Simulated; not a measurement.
The system is TaS2.

```
CELL_PARAMETERS angstrom
3.33852 0.00000 0.00000
-1.66926 2.89124 0.00000
0.00000 0.00000 12.55107
ATOMIC_POSITIONS crystal
Ta 0.00000 0.00000 0.75000
Ta 0.00000 0.00000 0.25000
S 0.33333 0.66667 0.37347
S 0.66667 0.33333 0.87347
S 0.66667 0.33333 0.62653
S 0.33333 0.66667 0.12653
```

The cell is a database's computed one.

| Quantity | Value |
| --- | --- |
| Program | unnamed code |
| Task | relaxation of cell and atoms |
| Functional | PBEsol |
| Potentials or basis | built-in PAW |
| Cutoff | 420 eV (not typed: the program's choice for these potentials) |
| k mesh | 9 × 9 × 3 |
| Occupations | fermi-dirac, width 0.05 eV |
| Spin | no spin polarisation |

At the start: volume 20.19 Å³/atom.

How do energy, volume and symmetry change on relaxing?

It ends after 6 steps and the volume is 18.92 Å³/atom (-6.3 %); space group P6_3/mmc (No. 194, to 0.05 Å).

Step by step:
| step | energy change (eV) | largest force (eV/Å) | volume (Å³) |
| --- | --- | --- | --- |
| 1 | 0.0000 | 0.0670 | 121.15 |
| 2 | -0.0429 | 0.0747 | 115.82 |
| 3 | -0.0464 | 0.0166 | 113.86 |
| 4 | -0.0469 | 0.0017 | 113.43 |
| 5 | -0.0469 | 0.0035 | 113.51 |
| 6 | -0.0461 | 0.0034 | 113.51 |

Final structure:
```yaml
crystal:
  lattice:
    - [3.29378, 0.00000, 0.00000]
    - [-1.64689, 2.85250, 0.00000]
    - [0.00000, 0.00000, 12.08118]
  atoms:
    - { symbol: Ta, position: [0.00000, 0.00000, 0.75000] }
    - { symbol: Ta, position: [0.00000, 0.00000, 0.25000] }
    - { symbol: S, position: [0.33333, 0.66667, 0.37905] }
    - { symbol: S, position: [0.66667, 0.33333, 0.87905] }
    - { symbol: S, position: [0.66667, 0.33333, 0.62095] }
    - { symbol: S, position: [0.33333, 0.66667, 0.12095] }
```

Caveat: the plane-wave basis is chosen anew once the cell has moved, so the energies of steps on either side of that aren't comparable; this functional lacks dispersion, which binds the layers, so the pressure and a relaxed spacing across them are unreliable; the PAW data sets come from PBE, with cores solved anew for the run's functional, which leaves a small shift of forces and pressure.

Time and hardware: the PBEsol cell relaxation behind this (6 atoms in its input) took 36 s of wall time on 2 threads of Intel Xeon at 2.5 GHz (Skylake/Cascade Lake), with a peak memory of 0.46 GiB. Command: `dft run input.yaml --threads 2 --pin off --max-ram 5632MiB --backend cpu --events-out ev --progress --plain --runs-dir out`. The host was shared, and the program was a development build.
